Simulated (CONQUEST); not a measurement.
Runs of CONQUEST 1.3 on SiOs. Symmetry: Pm-3m, No. 221, cubic system. The conventional cell has a = 2.938 Å, b = 2.938 Å, c = 2.938 Å, α = 90.00°, β = 90.00°, γ = 90.00°. Os (site symmetry m-3m) has 8 Si at 2.54 Å as nearest neighbours. Around Si (site symmetry m-3m) lie 8 Os at 2.54 Å. The cell comes from a database or a generator and needn't be the stable form of this composition.

```csv
task,level,potentials or basis,spin,cell,k mesh,smearing,SCF tolerance,ensemble,temperature,max steps of the ions,other keys,mesh quality,gap on the mesh (eV),pressure (GPa),V0 of scaled cells (Å³/atom),B0 (GPa)
equation of state,LDA-VWN,"PseudoDojo NC LDA, SZP, grid of 24 × 24 × 24 points",off,as given,8 × 8 × 8,fermi-dirac 0.027 eV,1e-06,-,-,-,-,not flagged,-,-,(b),308
single point,PBE,"PseudoDojo NC PBE, DZP, grid cutoff 120 Ha",off,"atoms moved at random, drawn with an rms of 0.05 Å",9 × 9 × 9,fermi-dirac 0.05 eV,1e-06,-,-,-,-,not flagged,none,13.3,-,-
single point,PBE,"PseudoDojo NC PBE, DZP, grid cutoff 120 Ha",off,as given,9 × 9 × 9,fermi-dirac 0.05 eV,1e-06,-,-,-,-,not flagged,none,13.1,-,-
equation of state,PBE,"PseudoDojo NC PBE, DZP, grid of 32 × 32 × 32 points",off,as given,9 × 9 × 9,fermi-dirac 0.05 eV,1e-06,-,-,-,-,not flagged,-,-,13.21,(a)
single point,SOGGA,"PseudoDojo NC PBEsol, DZP, multi-site functions of range 6.5 bohr, grid cutoff 100 Ha","collinear, ferromagnetic start",as given,6 × 6 × 6,fermi-dirac 0.05 eV,1e-06,-,-,-,-,not flagged,none,2.6,-,-
```

Problem. Estimate the missing entries.

Solution. (a) 279; (b) 12.77.

Caveats: the basis of atomic orbitals isn't converged, which shifts pressures, moduli and gaps; the atomic basis is small (some runs); the DZP basis gives volumes some 2 % larger than converged bases do, and moduli off by several per cent (some runs); the potentials were made for another functional, which shifts forces and pressure (some runs); multi-site functions contract the basis, which raises the energy a little and makes forces and stress less exact (some runs).

A k mesh can miss the band edges, and the runs leave out spin-orbit coupling on Os.

A gap of «none» marks a metal or a gap under the smearing width.

Wall-clock times: SOGGA single point, 82 s; PBE single point (2 runs), 1.9 min each; LDA-VWN equation of state, 2.7 min; PBE equation of state, 5.9 min. They ran on one thread of Intel Xeon 6975P-C (Granite Rapids) or Intel Xeon Platinum 8259CL (Skylake/Cascade Lake). The times give a sense of scale, and aren't a controlled comparison. The hosts were shared with other jobs, which can slow a run.
